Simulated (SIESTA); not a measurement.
Runs of SIESTA 5.4.2 on SrC2. Symmetry: I4/mmm, No. 139, tetragonal system. Conventional cell: a = 4.114 Å, b = 4.114 Å, c = 6.766 Å, α = 90.00°, β = 90.00°, γ = 90.00°. Sr (site symmetry 4/mmm) is surrounded by 10 C at 2.79 to 2.97 Å. Around C (site symmetry 4mm) lie 1 C at 1.19 Å. 

```tsv
task	level	potentials or basis	cell	gap on the mesh (eV)	pressure (GPa)	largest force (eV/Å)
band structure	AM05	PseudoDojo 0.4 standard (PBEsol files), DZP (energy shift 0.003 Ry; two zetas on semicore shells; d shell added on Sr)	as given	(b)	10.2	10.69
single point	PBEsol	PseudoDojo 0.4 standard (PBEsol files), DZP (energy shift 0.003 Ry; two zetas on semicore shells; d shell added on Sr)	as given	(a)	9.5	10.78
band structure	vdW-DF-cx	PseudoDojo 0.4 standard (PBE files), DZP (energy shift 0.003 Ry; two zetas on semicore shells; d shell added on Sr)	as given	1.97	9.8	10.78
single point	PBEsol	PseudoDojo 0.4 standard (PBEsol files), DZP (energy shift 0.003 Ry; two zetas on semicore shells; d shell added on Sr)	atoms moved at random, drawn with an rms of 0.05 Å	1.93	11.7	13.13
```

Alike in all rows: no spin polarisation; k mesh 9 × 9 × 9; smearing fermi-dirac 0.05 eV; grid cutoff 500 Ry; energy shift 0.003 Ry.

Estimate the missing entries.

(a) 1.87; (b) 1.91.

Caveats: the basis of atomic orbitals isn't converged, which shifts pressures, moduli and gaps; the potentials were made for another functional, which shifts forces and pressure (some runs); an odd mesh through Γ misses points on the zone boundary, where band edges often lie (some runs); forces of over 1 eV/Å show positions far from the minimum, so gaps and moduli don't describe the material at rest (some runs).

A k mesh can miss the band edges, and the runs leave out spin-orbit coupling on Sr.

Wall-clock times with 3 atoms in the input: PBEsol single point (2 runs), 32 to 33 s each on one thread of Arm Neoverse V2; AM05 band structure, 1.8 min on one thread of Intel Xeon at 2.5 GHz (Skylake/Cascade Lake); vdW-DF-cx band structure, 2.5 min on one thread of Intel Xeon at 2.5 GHz (Skylake/Cascade Lake). Launch command of the longest: `siesta < SrC2.fdf > SrC2.out 2>&1`. The times give a sense of scale, and aren't a controlled comparison. The hosts were shared, so the times are rough.
